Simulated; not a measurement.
input.yaml

```yaml
crystal:
  lattice:
    - [0.0, 3.2124999369, 3.2124999369]
    - [3.2124999369, 0.0, 3.2124999369]
    - [3.2124999369, 3.2124999369, 0.0]
  atoms:
    - { symbol: Sn, position: [0.25, 0.25, 0.25] }
    - { symbol: Sn, position: [0.75, 0.75, 0.75] }
    - { symbol: Pt, position: [0.0, 0.0, 0.0] }
basis:
  ecutwfc: 420
kpoints:
  mp_grid: { grid: [6, 6, 6] }
hamiltonian:
  xc: pbe
scf:
  occupations: { method: gaussian, width: 0.1 }
output:
  forces: true
  stress: true
  eigenvalues: true
```

Launched with
```bash
dft run input.yaml --threads 4 --pin off --max-ram 10240MiB --backend cpu --events-out ev --progress --plain --runs-dir out
```

These are results of DFT PBE, scalar-relativistic, plane waves, PAW, not measurements.

Part of what the program printed, abridged:

```
Pseudopotentials: kind: paw
Pseudopotential: Sn, paw, valence charge 14, recommended cutoff 420 eV (normal)
Pseudopotential: Pt, paw, valence charge 18, recommended cutoff 420 eV (normal)
Functional definition: PBE
Crystal: 3 atoms, lattice volume = 66.307 Å³
Basis set: ecut = 420 eV, 1291 PW (Γ), exchange–correlation on 64×64×64 points (8 copies of the dense FFT grid, shifted against one another)
Bands: 28, of which v1, the nominal top of the filled ones, is band 23 counted from 1 (22 counted from 0)
Symmetry: 48 space group operations
Space group: Fm-3m (ITA 225), of the structure as read, at distance tolerance 4.0e-5 Å
k-points: 16 of 216
Initial density: superposition of atomic densities (neutral atoms: chi_scale 0, normalization atom), corrected by the library's trained network
Initial wavefunctions: pseudopotential atomic-orbital guess
Functional: x = pbe(κ = 0.804, μ = 0.21951497), c = pbe(β = 0.06672455)
SCF iter   1: F=—  HF=-24572.641164 eV  |F-HF|=—  |Δ(HF+E_count)|=         —  Δρ=3.17e-3  dr2=1.34e-2  ethr=1.77e-3  ⟨swp⟩=6.4  Hψ=1916  notcnv=0
SCF iter   2: F=—  HF=-24572.639489 eV  |F-HF|=—  |Δ(HF+E_count)|=   1.67e-3  Δρ=1.42e-3  dr2=2.87e-3  ethr=2.92e-5  ⟨swp⟩=1.9  Hψ=621  notcnv=0
SCF iter   3: F=—  HF=-24572.638926 eV  |F-HF|=—  |Δ(HF+E_count)|=   5.63e-4  Δρ=5.63e-4  dr2=2.63e-4  ethr=6.24e-6  ⟨swp⟩=2.2  Hψ=557  notcnv=0
SCF iter   4: F=—  HF=-24572.638902 eV  |F-HF|=—  |Δ(HF+E_count)|=   2.41e-5  Δρ=1.17e-4  dr2=8.31e-6  ethr=5.72e-7  ⟨swp⟩=2.1  Hψ=578  notcnv=0
SCF iter   5: F=—  HF=-24572.638900 eV  |F-HF|=—  |Δ(HF+E_count)|=   1.20e-6  Δρ=2.68e-5  dr2=2.99e-7  ethr=1.81e-8  ⟨swp⟩=2.0  Hψ=741  notcnv=0
SCF iter   6: F=-24572.638901 eV  HF=-24572.638901 eV  |F-HF|=3.66e-8  |Δ(HF+E_count)|=   1.64e-7  Δρ=8.15e-6  dr2=4.74e-8  ethr=2.17e-10  ⟨swp⟩=7.4  Hψ=2007  notcnv=0
SCF 1 converged in 6 iterations: F = -24572.638901 eV  dr2 = 4.74e-8
SCF converged after 6 iterations
Free energy (F): -24572.638901 eV
Harris-Foulkes:  -24572.638901 eV  (|F-HF|=3.66e-8)
Internal energy: -24572.619024 eV  (E = F + TS)
E sigma→0 (E₀):  -24572.628962 eV
Entropy (-TS):   -0.019876 eV (-6.625 meV/atom)
Fermi energy:    14.607223 eV
--- Per-component energies (eV) ---
  E_band       = -364.272394
  E_kinetic    = 1016.113856
  E_local      = -3790.658015  (includes V_loc(G=0)·N_el)
  E_nonlocal   = 135.173373
  E_hartree    = 1889.163809
  E_xc         = -1028.432122
  E_vxc        = -497.382190  (∫ρ·V_xc dr)
  E_paw        = -17730.809186  (= ΣΔE_a)
  E_vpaw       = -1005.849452  (= ΣTr[D̂ρ^β])
  E_aug_tail   = 0.000198  (compensation charges beyond the density's cutoff)
  E_ewald      = -5063.170938
  E_smearing   = -0.019876  (= −TS)
--- Forces (eV/Å), atoms counted from 1 ---
  atom   1  Sn     0.00000000     0.00000000     0.00000000
  atom   2  Sn     0.00000000     0.00000000     0.00000000
  atom   3  Pt     0.00000000     0.00000000     0.00000000
--- Stress (GPa, compression-positive) ---
        6.325385       0.000000       0.000000
        0.000000       6.325385       0.000000
        0.000000       0.000000       6.325385
  P = ⅓ Tr σ = 6.3254 GPa (63.254 kbar)
--- Band table (eV; the first three rows of 16) ---
  k-point 0: bands = ["-84.3621", "-38.6028", "-38.6028", "-38.6028", "-7.3109", "-7.3109", "-7.2082", "-7.2082", "-7.2082", "-7.0647", "-7.0647", "-7.0647", "-6.9475", "-6.9475", "2.8165", "9.3027", "9.3027", "9.3027", "10.9677", "10.9677", "11.7780", "17.0565", "17.0565", "17.0565", "17.3838", "17.3838", "17.3838", "18.6531"]
  k-point 1: bands = ["-84.3621", "-38.6029", "-38.6028", "-38.6028", "-7.2869", "-7.2869", "-7.2041", "-7.1981", "-7.1981", "-7.0736", "-7.0736", "-7.0712", "-6.9726", "-6.9726", "3.1448", "8.4834", "9.4393", "9.4393", "10.9035", "10.9035", "12.5099", "14.4282", "15.8512", "15.8512", "17.3871", "17.7293", "17.7293", "18.7613"]
  k-point 2: bands = ["-84.3621", "-38.6032", "-38.6028", "-38.6028", "-7.2215", "-7.2215", "-7.1840", "-7.1709", "-7.1709", "-7.0986", "-7.0986", "-7.0965", "-7.0403", "-7.0403", "4.0739", "7.1733", "9.6911", "9.6911", "10.8952", "10.8952", "11.3670", "14.5761", "14.5761", "14.5815", "16.3941", "17.5211", "17.5211", "20.0836"]
```

The calculation finished and met its thresholds.

The run took 0.62 s on 4 threads of Arm Neoverse V2, on a shared host, peak memory 0.36 GiB.

The k mesh is coarse. Spin-orbit coupling is left out, which matters for the bands of heavy elements.
